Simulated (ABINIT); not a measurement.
# WO3 (Pm-3m) in ABINIT: convergence with cutoff

Aim: find how far cutoff must go before the results for WO3 settle, at BLYP. This setting moves, with any that are tied to it; all else stays.

All numbers are computed with ABINIT 10.8.3 (patched build); they aren't measurements. Logs are shortened: lines on timing, memory, paths and dates and some standing lists are left out, and cuts for length are marked. The log counts tension as positive stress, the text compression.

### Step 1. Starting point

It takes space group Pm-3m (No. 221, cubic). The conventional cell has a = 3.806 Å, b = 3.806 Å, c = 3.806 Å, α = 90.00°, β = 90.00°, γ = 90.00°. W (site symmetry m-3m) has 6 O at 1.90 Å as nearest neighbours. O (site symmetry 4/mmm) is surrounded by 2 W at 1.90 Å.

The cell comes from a database or a generator and needn't be the stable form of this composition.

### Step 2. With cutoff 16 Ha

run.abi

```
# Pseudopotentials
pp_dirpath "./"
pseudos "74_W_14_2.3_2.5_pbe_n_v1.0.psp8, 08_O_6_1.2_1.4_pbe_n_v1.0.psp8"

# Structure
acell 7.1926845517 7.1926845517 7.1926845517
rprim
     1.0000000000     0.0000000000     0.0000000000
     0.0000000000     1.0000000000     0.0000000000
     0.0000000000     0.0000000000     1.0000000000
ntypat 2
znucl 74 8
natom 4
typat 1 2 2 2
xred
     0.0000000000     0.0000000000     0.0000000000
     0.5000000000     0.0000000000     0.0000000000
     0.0000000000     0.5000000000     0.0000000000
     0.0000000000     0.0000000000     0.5000000000

# Plane-wave basis
ecut 16.0

# k points
kptopt 1
ngkpt 7 7 7
nshiftk 1
shiftk 0.0 0.0 0.0

# Exchange and correlation
ixc -106131

# Bands and occupations
nband 20
occopt 6
tsmear 0.00183747

# SCF cycle
nstep 100
tolvrs 1.0e-10

# Output
iomode 3
prtwf 0
prtden 0
prteig 0
prtebands 0
enunit 1
```

Potentials or basis: SPMS NC PBE v1.0.

Run with:

```
$ abinit run.abi > log 2>&1
```

run.abo:

```text
.Version 10.8.3 of ABINIT
 Symmetries : space group Pm -3 m (#221); Bravais cP (primitive cubic)
================================================================================
 Values of the parameters that define the memory need of the present run
     intxc =       0    ionmov =       0      iscf =       7    lmnmax =       8
     lnmax =       8     mgfft =      27  mpssoang =       4    mqgrid =    3001
     natom =       4  nloc_mem =       1    nspden =       1   nspinor =       1
    nsppol =       1      nsym =      48    n1xccc =    2501    ntypat =       2
    occopt =       6   xclevel =       2
       mpw =        1147          nfft =       19683          nkpt =          20
================================================================================
================================================================================

--------------------------------------------------------------------------------
------------- Echo of variables that govern the present computation ------------
--------------------------------------------------------------------------------
 -outvars: echo values of preprocessed input variables --------
            acell      7.1926845517E+00  7.1926845517E+00  7.1926845517E+00 Bohr
              amu      1.83850000E+02  1.59994000E+01
             ecut      1.60000000E+01 Hartree
           enunit           1
              ixc     -106131
         kptrlatt        7    0    0      0    7    0      0    0    7
          kptrlen      5.03487919E+01
            natom           4
            nband          20
            ngfft          27      27      27
             nkpt          20
            nstep         100
             nsym          48
           ntypat           2
           occopt           6
           prtden           0
        prtebands           0
           prteig           0
            prtwf           0
          spgroup         221
           tolvrs      1.00000000E-10
           tsmear      1.83747000E-03 Hartree
            typat      1  2  2  2
           xangst      0.0000000000E+00  0.0000000000E+00  0.0000000000E+00
                       1.9031023737E+00  0.0000000000E+00  0.0000000000E+00
                       0.0000000000E+00  1.9031023737E+00  0.0000000000E+00
                       0.0000000000E+00  0.0000000000E+00  1.9031023737E+00
            xcart      0.0000000000E+00  0.0000000000E+00  0.0000000000E+00
                       3.5963422759E+00  0.0000000000E+00  0.0000000000E+00
                       0.0000000000E+00  3.5963422759E+00  0.0000000000E+00
                       0.0000000000E+00  0.0000000000E+00  3.5963422759E+00
             xred      0.0000000000E+00  0.0000000000E+00  0.0000000000E+00
                       5.0000000000E-01  0.0000000000E+00  0.0000000000E+00
                       0.0000000000E+00  5.0000000000E-01  0.0000000000E+00
                       0.0000000000E+00  0.0000000000E+00  5.0000000000E-01
            znucl       74.00000    8.00000

================================================================================

 chkinp: Checking input parameters for consistency.
[... 111 lines left out ...]

 Mean square residual over all n,k,spin=   20.594E-07; max=  82.059E-05
 reduced coordinates (array xred) for    4 atoms
       0.000000000000      0.000000000000      0.000000000000
       0.500000000000      0.000000000000      0.000000000000
       0.000000000000      0.500000000000      0.000000000000
       0.000000000000      0.000000000000      0.500000000000
 rms dE/dt=  0.0000E+00; max dE/dt=  0.0000E+00; dE/dt below (all hartree)
    1       0.000000000000      0.000000000000      0.000000000000
    2       0.000000000000      0.000000000000      0.000000000000
    3       0.000000000000      0.000000000000      0.000000000000
    4       0.000000000000      0.000000000000      0.000000000000

 cartesian coordinates (angstrom) at end:
    1      0.00000000000000     0.00000000000000     0.00000000000000
    2      1.90310237369576     0.00000000000000     0.00000000000000
    3      0.00000000000000     1.90310237369576     0.00000000000000
    4      0.00000000000000     0.00000000000000     1.90310237369576

 cartesian forces (hartree/bohr) at end:
    1     -0.00000000000000    -0.00000000000000    -0.00000000000000
    2     -0.00000000000000    -0.00000000000000    -0.00000000000000
    3     -0.00000000000000    -0.00000000000000    -0.00000000000000
    4     -0.00000000000000    -0.00000000000000    -0.00000000000000
 frms,max,avg= 0.0000000E+00 0.0000000E+00   0.000E+00  0.000E+00  0.000E+00 h/b

 cartesian forces (eV/Angstrom) at end:
    1     -0.00000000000000    -0.00000000000000    -0.00000000000000
    2     -0.00000000000000    -0.00000000000000    -0.00000000000000
    3     -0.00000000000000    -0.00000000000000    -0.00000000000000
    4     -0.00000000000000    -0.00000000000000    -0.00000000000000
 frms,max,avg= 0.0000000E+00 0.0000000E+00   0.000E+00  0.000E+00  0.000E+00 e/A
 length scales=  7.192684551700  7.192684551700  7.192684551700 bohr
              =  3.806204747392  3.806204747392  3.806204747392 angstroms
 Fermi (or HOMO) energy (eV) =   1.68848   Average Vxc (eV)= -10.08056
 Eigenvalues (   eV  ) for nkpt=  20  k points:
 kpt#   1, nband= 20, wtk=  0.00292, kpt=  0.0000  0.0000  0.0000 (reduced coord)
 -73.59682  -37.76110  -37.76110  -37.76110  -18.35581  -17.64245  -17.64245   -1.74741
  -1.74741   -1.74741    0.09101    0.09101    0.09101    0.30216    0.30216    0.30216
   1.94199    1.94199    1.94199    6.63918
 prteigrs : prtvol=0 or 1, do not print more k-points.

--- !EnergyTerms
iteration_state     : {dtset: 1, }
comment             : Components of total free energy in Hartree
kinetic             :  5.04325243556035E+01
hartree             :  3.63900596136151E+01
xc                  : -2.81160543235630E+01
Ewald energy        : -7.20671787295565E+01
psp_core            :  5.93485840811421E+00
local_psp           : -1.00422877540789E+02
non_local_psp       : -1.68184584256823E+01
internal            : -1.24667126642258E+02
'-kT*entropy'       :  2.01126154291508E-15
total_energy        : -1.24667126642258E+02
total_energy_eV     : -3.39236533523910E+03
band_energy         : -1.88396748406802E+01
...

 Cartesian components of stress tensor (hartree/bohr^3)
  sigma(1 1)=  4.32860576E-03  sigma(3 2)=  0.00000000E+00
  sigma(2 2)=  4.32860576E-03  sigma(3 1)=  0.00000000E+00
  sigma(3 3)=  4.32860576E-03  sigma(2 1)=  0.00000000E+00

-Cartesian components of stress tensor (GPa)         [Pressure= -1.2735E+02 GPa]
- sigma(1 1)=  1.27351978E+02  sigma(3 2)=  0.00000000E+00
- sigma(2 2)=  1.27351978E+02  sigma(3 1)=  0.00000000E+00
- sigma(3 3)=  1.27351978E+02  sigma(2 1)=  0.00000000E+00

== END DATASET(S) ==============================================================
================================================================================

 -outvars: echo values of variables after computation  --------
            acell      7.1926845517E+00  7.1926845517E+00  7.1926845517E+00 Bohr
           etotal     -1.2466712664E+02
            fcart     -0.0000000000E+00 -0.0000000000E+00 -0.0000000000E+00
                      -0.0000000000E+00 -0.0000000000E+00 -0.0000000000E+00
                      -0.0000000000E+00 -0.0000000000E+00 -0.0000000000E+00
                      -0.0000000000E+00 -0.0000000000E+00 -0.0000000000E+00
           strten      4.3286057628E-03  4.3286057628E-03  4.3286057628E-03
                       0.0000000000E+00  0.0000000000E+00  0.0000000000E+00
           xangst      0.0000000000E+00  0.0000000000E+00  0.0000000000E+00
                       1.9031023737E+00  0.0000000000E+00  0.0000000000E+00
                       0.0000000000E+00  1.9031023737E+00  0.0000000000E+00
                       0.0000000000E+00  0.0000000000E+00  1.9031023737E+00
             xred      0.0000000000E+00  0.0000000000E+00  0.0000000000E+00
                       5.0000000000E-01  0.0000000000E+00  0.0000000000E+00
                       0.0000000000E+00  5.0000000000E-01  0.0000000000E+00
                       0.0000000000E+00  0.0000000000E+00  5.0000000000E-01
 Calculation completed.
```

It took 15 s on 1 thread of Arm Neoverse V2, shared host; peak memory 0.06 GiB.

Results:

```yaml
Free_energy: -3392.3653 eV
Band_gap_on_the_k_mesh: 0.53 eV, indirect (least direct gap 1.64 eV)
Valence_electrons_inside_the_program's_atomic_spheres: W 10.00; O 6.31
```

### Step 3. With cutoff 20 Ha

Changes to run.abi since step 2:

```diff
@@ -21,3 +21,3 @@
 # Plane-wave basis
-ecut 16.0
+ecut 20.0
```

Potentials or basis: SPMS NC PBE v1.0.

Run with:

```
$ abinit run.abi > log 2>&1
```

It took 18 s on 1 thread of Arm Neoverse V2, shared host; peak memory 0.07 GiB.

It converged, with:

```yaml
Free_energy: -3404.5897 eV
Band_gap_on_the_k_mesh: 0.68 eV, indirect (least direct gap 1.74 eV)
Valence_electrons_inside_the_program's_atomic_spheres: W 10.02; O 6.40
```

### Step 4. With cutoff 24 Ha

Changes to run.abi since step 3:

```diff
@@ -21,3 +21,3 @@
 # Plane-wave basis
-ecut 20.0
+ecut 24.0
```

Run with:

```
$ abinit run.abi > log 2>&1
```

Run time: 24 s. Hardware: 1 thread of Arm Neoverse V2, shared host; peak memory 0.07 GiB.

Results (log left out):

```yaml
Free_energy: -3409.8454 eV
Band_gap_on_the_k_mesh: 0.75 eV, indirect (least direct gap 1.78 eV)
Valence_electrons_inside_the_program's_atomic_spheres: W 9.92; O 6.36
```

### Step 5. With cutoff 28 Ha

Changes to run.abi since step 4:

```diff
@@ -21,3 +21,3 @@
 # Plane-wave basis
-ecut 24.0
+ecut 28.0
```

Run with:

```
$ abinit run.abi > log 2>&1
```

Run time: 31 s. Hardware: 1 thread of Arm Neoverse V2, shared host; peak memory 0.08 GiB.

It converged, with:

```
Free energy                                           : -3411.7726 eV
Band gap on the k mesh                                : 0.74 eV, indirect (least direct gap 1.75 eV)
Valence electrons inside the program's atomic spheres : W 9.90; O 6.35
```

### Step 6. With cutoff 34 Ha

Changes to run.abi since step 5:

```diff
@@ -21,3 +21,3 @@
 # Plane-wave basis
-ecut 28.0
+ecut 34.0
```

Potentials or basis: SPMS NC PBE v1.0.

Run with:

```
$ abinit run.abi > log 2>&1
```

It took 46 s on 1 thread of Arm Neoverse V2, shared host; peak memory 0.09 GiB.

It converged, with:

```yaml
Free_energy: -3412.4962 eV
Band_gap_on_the_k_mesh: 0.76 eV, indirect (least direct gap 1.76 eV)
Valence_electrons_inside_the_program's_atomic_spheres: W 9.92; O 6.36
```

### Step 7. With cutoff 40 Ha

Changes to run.abi since step 6:

```diff
@@ -21,3 +21,3 @@
 # Plane-wave basis
-ecut 34.0
+ecut 40.0
```

Run with:

```
$ abinit run.abi > log 2>&1
```

It took 64 s on 1 thread of Arm Neoverse V2, shared host; peak memory 0.1 GiB.

Results (log left out):

| Quantity | Value |
| --- | --- |
| Free energy | -3412.5708 eV |
| Pressure | 8.9 GPa |
| Band gap on the k mesh | 0.76 eV, indirect (least direct gap 1.76 eV) |
| Valence electrons inside the program's atomic spheres | W 9.94; O 6.35 |

### Step 8. With cutoff 46 Ha

Changes to run.abi since step 7:

```diff
@@ -21,3 +21,3 @@
 # Plane-wave basis
-ecut 40.0
+ecut 46.0
```

Run with:

```
$ abinit run.abi > log 2>&1
```

Wall time 74 s (1 thread of Arm Neoverse V2, shared host); peak memory 0.11 GiB.

The run converged. Its results:

| Quantity | Value |
| --- | --- |
| Free energy | -3412.5739 eV |
| Pressure | 9.0 GPa |
| Band gap on the k mesh | 0.76 eV, indirect (least direct gap 1.76 eV) |
| Valence electrons inside the program's atomic spheres | W 9.94; O 6.35 |

### Step 9. With cutoff 54 Ha

Changes to run.abi since step 8:

```diff
@@ -21,3 +21,3 @@
 # Plane-wave basis
-ecut 46.0
+ecut 54.0
```

Potentials or basis: SPMS NC PBE v1.0.

Run with:

```
$ abinit run.abi > log 2>&1
```

Run time: 92 s. Hardware: 1 thread of Arm Neoverse V2, shared host; peak memory 0.13 GiB.

It converged, with:

```yaml
Free_energy: -3412.5742 eV
Pressure: 9.0 GPa
Band_gap_on_the_k_mesh: 0.76 eV, indirect (least direct gap 1.76 eV)
Valence_electrons_inside_the_program's_atomic_spheres: W 9.94; O 6.37
```

### Step 10. With cutoff 64 Ha

Changes to run.abi since step 9:

```diff
@@ -21,3 +21,3 @@
 # Plane-wave basis
-ecut 54.0
+ecut 64.0
```

Run with:

```
$ abinit run.abi > log 2>&1
```

Run time: 2.1 min. Hardware: 1 thread of Arm Neoverse V2, shared host; peak memory 0.16 GiB.

It converged, with:

* Free energy: -3412.5743 eV
* Pressure: 9.0 GPa
* Band gap on the k mesh: 0.76 eV, indirect (least direct gap 1.76 eV)
* Valence electrons inside the program's atomic spheres: W 9.93; O 6.36

### Step 11. Result

```csv
cutoff,energy less the tightest run (meV/atom),gap on the mesh (eV),SCF cycles,CPU time (s),peak memory (GiB)
16 Ha,5052.24,0.531,14,15,0.06
20 Ha,1996.14,0.683,11,18,0.07
24 Ha,682.21,0.749,12,24,0.07
28 Ha,200.43,0.744,11,31,0.08
34 Ha,19.53,0.759,12,46,0.09
40 Ha,0.86,0.759,12,64,0.1
46 Ha,0.09,0.759,12,74,0.11
54 Ha,0.02,0.759,12,92,0.13
64 Ha,0.00,0.759,12,130,0.16
```

Against the tightest run, the energy stays within 1 meV/atom from 40 Ha on; the gap on the mesh stays within 0.01 eV from 34 Ha on. The tightest run that finished is the yardstick and may itself not be fully converged.

Caveats: the potentials were made for another functional, which shifts forces and pressure; spin-orbit coupling is left out, which moves the levels of the heavy elements; an odd mesh through Γ misses points on the zone boundary, where band edges often lie.
